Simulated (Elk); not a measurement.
A series in volume scale on ZrB₂

All results are calculated (Elk 11.2.3 patched). All-electron APW+lo DFT of a crystal at fixed atoms, scaled to volume_scale times the given cell; pressure positive in compression, energy less spherical unpolarised free atoms, largest_vzz the field gradient of largest size among the nuclei.

The cell before it is scaled or strained (space group P6/mmm, No. 191):
```
cell vectors (Å)
   3.1650     0.0000     0.0000
  -1.5825     2.7410     0.0000
   0.0000     0.0000     3.5200
atoms (fractions of the cell vectors)
Zr  0.00000  0.00000  0.00000
B   0.33333  0.66667  0.50000
B   0.66667  0.33333  0.50000
```

Settings of every row: method all-electron APW+lo; functional PBE; relativity scalar; k mesh 10x10x8; filling fermi-dirac; smearing width 0.0272 eV; radius times cutoff 8; density cutoff 16 1/bohr; wave l max 10; potential l max 7; inner l max 3; radial mesh scale 2; empty states per atom 8; radial step 4; loop limit 120; point nuclei yes; added local orbitals none.

Atom:
| element | start moment (sign of the seed field) | sphere radius (Å) |
| --- | --- | --- |
| Zr | 0 | 1.2012 |
| B | 0 | 0.8308 |
| B | 0 | 0.8308 |

Limits: no gap: field gradients move with the k mesh.

| row | volume scale | V (Å³/atom) | largest V_zz (1e21 V/m^2) |
| --- | --- | --- | --- |
| 1 | 0.94 | 9.568 | 3.899 |
| 2 | 0.96 | 9.772 | 3.88 |
| 3 | 0.98 | 9.975 | 3.859 |
| 4 | 0.99 | 10.077 | 3.848 |
| 5 | 1 | 10.179 | 3.836 |
| 6 | 1.01 | 10.281 | 3.824 |
| 7 | 1.02 | 10.383 | ? |
| 8 | 1.04 | 10.586 | 3.788 |
| 9 | 1.06 | 10.79 | 3.762 |

Question: what largest V_zz should row 7 give?

Worked fit of largest V_zz. Take t = volume scale − 1. The shown rows have t = -0.06, -0.04, -0.02, -0.01, 0, 0.01, 0.04, 0.06. Least squares give largest V_zz = 3.8363 − 1.146 × t − 1.58 × t² 1e21 V/m^2; a straight line predicts inner rows, each left out in turn, worse (root mean square 0.0018 against 0.00055 1e21 V/m^2). The rows lie off it by 0.000, 0.000, 0.000, 0.000, 0.000, -0.001, 0.000, 0.000. The withheld row has t = 0.02, so the fit gives 3.8363 − 1.146 × (0.02) − 1.58 × (0.02)² = 3.813 1e21 V/m^2.

The calculation gave 3.812 1e21 V/m^2. The fit lies 0.001 1e21 V/m^2 (0.73 % of the column's range) above it, one unit of the last digit.

Cost: 9 timed runs behind this (inputs of 3 atoms) took 51 to 89 s of wall time each (median 64 s), on one thread of Intel Xeon Platinum 8488C (Sapphire Rapids). Launch command: `OMP_NUM_THREADS=1 elk`. The hosts were shared, so the times are rough.
